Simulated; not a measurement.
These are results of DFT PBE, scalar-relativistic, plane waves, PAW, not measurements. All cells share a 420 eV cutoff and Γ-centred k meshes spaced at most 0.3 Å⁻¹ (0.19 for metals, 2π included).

These are static lattice energies at zero pressure. Only the structures computed here compete, so a lower one can exist. The k mesh leaves about 4 meV/atom of noise in metals. No run is spin-polarised.

Q: Which is lower for V3Ge, the A15 or the Cu3Au (L1_2) structure, and by how much?

A: The A15 structure, by 123 meV/atom. It takes 13.5 Å³/atom against 13.6.

Q: Which is lower for V3Ge, the ReO3 or the A15 structure, and by how much?

A: The A15 structure, by 2232 meV/atom. It takes 13.5 Å³/atom against 24.3.

Q: Which is lower for V3Ge, the Cu3Au (L1_2) or the ReO3 structure, and by how much?

A: The Cu3Au (L1_2) structure, by 2109 meV/atom. It takes 13.6 Å³/atom against 24.3.

Timing: 6 of the runs behind this (PBE cell relaxation) took 8.2 to 32 s of wall time each (median 25 s), on 1 to 2 threads of various Arm Neoverse and Intel Xeon processors (where recorded). Some hosts were shared, so the times are rough. The program was a development build.
